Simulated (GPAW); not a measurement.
Input of a GPAW 26.7.0 run:

run.py

```python
from ase.dft.bandgap import bandgap
from ase.io import read, write
from ase.units import Bohr, GPa
from gpaw import GPAW, PW
from gpaw.elf import elf_from_dft_calculation

atoms = read('SiC.xyz')

calc = GPAW(mode=PW(800),
            xc='PBE',
            kpts={'size': (10, 10, 10), 'gamma': True},
            occupations={'name': 'methfessel-paxton', 'order': 0, 'width': 0.012},
            nbands=11,
            convergence={'density': 1e-05, 'energy': 1e-05},
            maxiter=150,
            txt='gpaw.txt')
atoms.calc = calc
energy = atoms.get_potential_energy()
forces = atoms.get_forces()
stress = atoms.get_stress()
calc.write('gs.gpw')
write('result.traj', atoms)
print(f'Energy: {energy:.6f} eV')
print('Forces (eV/A):')
print(forces.round(4))
print('Stress (GPa):', (stress / GPa).round(3))
print('Fermi level:', round(calc.get_fermi_level(), 4), 'eV')
print(f'Gap: {bandgap(calc)[0]:.4f} eV, direct: {bandgap(calc, direct=True)[0]:.4f} eV')

# fields on the real-space grid
write('density.cube', atoms, data=calc.get_pseudo_density() * Bohr**3)
write('potential.cube', atoms, data=calc.get_electrostatic_potential())
write('elf.cube', atoms, data=elf_from_dft_calculation(calc).data)
```

The input SiC.xyz:

```xyz
2
Lattice="0.0000000000 2.1790000000 2.1790000000 2.1790000000 0.0000000000 2.1790000000 2.1790000000 2.1790000000 0.0000000000" Properties=species:S:1:pos:R:3 pbc="T T T"
Si     0.0000000000      0.0000000000      0.0000000000
C      3.2685000000      3.2685000000      3.2685000000
```

Potentials or basis: GPAW PAW data sets (gpaw-data 1.2.1), pw.

Run with:

```console
$ OMP_NUM_THREADS=1 python run.py
```

(1) Predict the band gap on the k mesh.

(2) Predict the pressure.

Results:

(1) 1.35 eV, indirect (least direct gap 4.54 eV).

(2) 4.5 GPa.

**Measured values to compare with.**

From “Insight into the structural, elastic and electronic properties of a new orthorhombic 6O-SiC polytype”, 2020, pmc:7200658, for a bulk crystal of SiC: band gap 2.4 eV (indirect).

Measured gap of SiC: 2.4 eV (indirect; quoted in “Insight into the structural, elastic and electronic properties of a new orthorhombic 6O-SiC polytype”, 2020, pmc:7200658). This calculation gives 1.35 eV (-1.05 eV). The value is that of PBE on a finite k mesh, which can miss the band edges, without temperature or zero-point motion. Semilocal functionals fall short of measured gaps as a rule.

Timing: the PBE single point behind this (2 atoms in its input) took 14 s (wall time) on one thread of Arm Neoverse V1. The host was shared with other jobs, which can slow a run.
